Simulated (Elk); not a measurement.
## Density of states of ErAs

```cif
data_structure
_symmetry_space_group_name_H-M 'Fm-3m'
_symmetry_Int_Tables_number 225
_cell_length_a 5.7320
_cell_length_b 5.7320
_cell_length_c 5.7320
_cell_angle_alpha 90.000
_cell_angle_beta 90.000
_cell_angle_gamma 90.000
_cell_volume 188.33
loop_
_atom_site_label
_atom_site_type_symbol
_atom_site_symmetry_multiplicity
_atom_site_Wyckoff_symbol
_atom_site_fract_x
_atom_site_fract_y
_atom_site_fract_z
_atom_site_occupancy
Er1 Er 4 a 0.00000 0.00000 0.00000 1
As1 As 4 b 0.50000 0.00000 0.00000 1
```

The runs use the primitive cell with vectors (0.000, 2.866, 2.866), (2.866, 0.000, 2.866), (2.866, 2.866, 0.000) Å, to which the k mesh refers.

The structure is cubic, space group Fm-3m (No. 225). The conventional cell has a = 5.732 Å, b = 5.732 Å, c = 5.732 Å, α = 90.00°, β = 90.00°, γ = 90.00°. Er (site symmetry m-3m) has 6 As at 2.87 Å as nearest neighbours. As (site symmetry m-3m) is surrounded by 6 Er at 2.87 Å.

The geometry is COD entry 9008627, unchecked; take it as a test cell.

Where the f shell is localised, expect the real compound to differ from this run without U.

Runs of this kind can end on a higher state of the open shell or of the magnetic order, so this needn't be the ground state of the method.

No spin–orbit coupling, which matters for the heavy atoms here.

Level of theory: Elk 11.2.3 with local patches, DFT, PBE, all-electron APW+lo, Dirac cores, scalar-relativistic bands.

Settings: a Γ-centred 10×10×10 k mesh, Fermi–Dirac smearing of 0.0544 eV, R·Kmax = 8 on the mean sphere radius, lmax = 10, spin-polarised from start moments Er1 up, ending with a cell moment of 2.75 μB; no run of a second program bears this one out, and levels, gaps and moments can depend on Elk's basis and start.

States per eV and cell, averaged over 0.4 eV, from -4.4 to 3.9 eV, with energies (bin centres) from the Fermi level; empty bins are left out. The partial columns, the largest 3 alone, are parts inside the muffin-tin spheres by angular momentum, or the part between the spheres (interstitial), summed over atoms of an element and both spins.

```csv
E (eV),spin-up,spin-down,Er f,interstitial,As p
-4.3,0.01,0.00,0.00,0.01,0.00
-3.9,0.15,0.08,0.00,0.13,0.06
-3.5,0.50,0.30,0.06,0.41,0.21
-3.1,2.52,0.62,1.79,0.72,0.39
-2.7,4.52,0.76,3.85,0.76,0.45
-2.3,6.40,0.53,5.80,0.61,0.37
-2.0,5.71,0.47,5.04,0.60,0.37
-1.6,2.17,1.54,1.32,1.13,0.84
-1.2,1.62,2.36,0.80,1.40,1.21
-0.8,1.19,5.36,4.64,0.85,0.73
-0.4,0.67,4.01,3.60,0.48,0.43
0.0,0.31,4.61,4.31,0.30,0.19
0.4,0.12,4.13,3.74,0.24,0.16
0.7,0.07,1.10,0.94,0.11,0.08
1.1,0.10,0.12,0.04,0.09,0.03
1.5,0.17,0.13,0.02,0.14,0.03
1.9,0.25,0.19,0.02,0.21,0.04
2.3,0.36,0.28,0.02,0.31,0.05
2.7,0.46,0.39,0.02,0.40,0.06
3.1,0.57,0.48,0.03,0.48,0.07
3.4,0.67,0.61,0.03,0.57,0.08
3.8,0.65,0.66,0.03,0.56,0.06
```

Task: Which of the resolved shells contributes most within 0.3 eV of the Fermi level?

Result: Er f, with 88 % of all states there; As p follows with 4 %.

Task: Where is the centre of the filled Er f states between -15 eV and the top of the filled states?

Result: -1.67 eV from the Fermi level.

Time and hardware: the Elk run behind this (2 atoms in its input) needed 3.9 min on one thread of Intel Xeon 6975P-C (Granite Rapids). Command: `OMP_NUM_THREADS=1 elk`. The host was shared with other jobs, which can slow a run.
